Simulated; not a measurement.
The system is CsI.

```
Cs I
1.0
     4.56670    0.00000    0.00000
     0.00000    4.56670    0.00000
     0.00000    0.00000    4.56670
Cs I
1 1
Cartesian
  0.0000 0.0000 0.0000
  2.2833 2.2833 2.2833
```

| Quantity | Value |
| --- | --- |
| Program | unnamed code |
| Task | relaxation of cell and atoms |
| Functional | RPBE |
| Potentials or basis | built-in PAW |
| Cutoff | 420 eV (not typed: the program's choice for these potentials) |
| k mesh | 6 × 6 × 6 |
| Occupations | fermi-dirac, width 0.05 eV |
| Spin | no spin polarisation |

At the start: volume 47.62 Å³/atom.

Question: Where does the relaxation end?

Answer: It ends after 6 steps and the volume is 57.61 Å³/atom (+21.0 %); space group Pm-3m (No. 221, to 0.05 Å).

The path:
```tsv
step	energy change (eV)	largest force (eV/Å)	volume (Å³)
1	0.0000	0.0000	95.24
2	-0.0569	0.0000	100.85
3	-0.1034	0.0000	111.24
4	-0.1065	0.0000	114.48
5	-0.1066	0.0000	115.21
6	-0.1075	0.0000	115.21
```

Final structure:
```
CELL_PARAMETERS angstrom
4.86595 0.00000 0.00000
0.00000 4.86595 0.00000
0.00000 0.00000 4.86595
ATOMIC_POSITIONS crystal
Cs 0.00000 0.00000 0.00000
I 0.50000 0.50000 0.50000
```

Caveat: the volume moved by over 15 %; the plane-wave basis is chosen anew once the cell has moved, so the energies of steps on either side of that aren't comparable; the volume moved by +21 % from the deposited cell, more than functionals usually miss; the PAW data sets come from PBE, with cores solved anew for the run's functional, which leaves a small shift of forces and pressure.

Time and hardware: the RPBE cell relaxation behind this (2 atoms in its input) took 13 s on 2 threads of Intel Xeon at 2.5 GHz (Skylake/Cascade Lake), with a peak memory of 0.43 GiB. Launch command: `dft run input.yaml --threads 2 --pin off --max-ram 5632MiB --backend cpu --events-out ev --progress --plain --runs-dir out`. The host was shared, so the time is rough. The program was a development build.
